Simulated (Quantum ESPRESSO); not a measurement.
CSO: equation of state with PBEsol

Crystal: CSO.

```
S O C
1.0
     3.29399    1.90179    2.02352
    -3.29399    1.90179    2.02352
     0.00000   -3.80357    2.02352
S O C
1 1 1
Direct
  0.54100 0.54100 0.54100
  0.99149 0.99149 0.99149
  0.79770 0.79770 0.79770
```

The cell comes from a database or a generator and needn't be the stable form of this composition.

* Program: Quantum ESPRESSO 7.5
* Task: equation of state
* Functional: PBEsol
* Potentials or basis: GBRV 1.5 PBEsol
* Cutoff: 612 eV
* Density cutoff: 4898 eV
* k mesh: 7 × 7 × 7
* Occupations: fermi-dirac, width 0.05 eV
* Spin: no spin polarisation
* Mixing beta: 0.5
* Most SCF iterations: 120
* SCF threshold: 6e-10 Ry

The equilibrium volume is 25.18 Å³/atom, the bulk modulus at fixed shape and positions is 65 GPa and the pressure derivative of the bulk modulus is 3.9.

Energy against volume, from the lowest point:
```csv
volume (Å³/atom),energy (meV/atom)
23.831,15.72
24.338,5.74
24.845,0.65
25.353,0.00
25.860,3.37
26.367,10.38
26.874,20.70
```

All runs of the series together: 2.2 min on 2 threads of Arm Neoverse V1, with other jobs on the host.

Caveat: the cell was scaled at fixed shape and fractional positions, which overstates the stiffness of a crystal with free parameters, most of all of layers and chains.
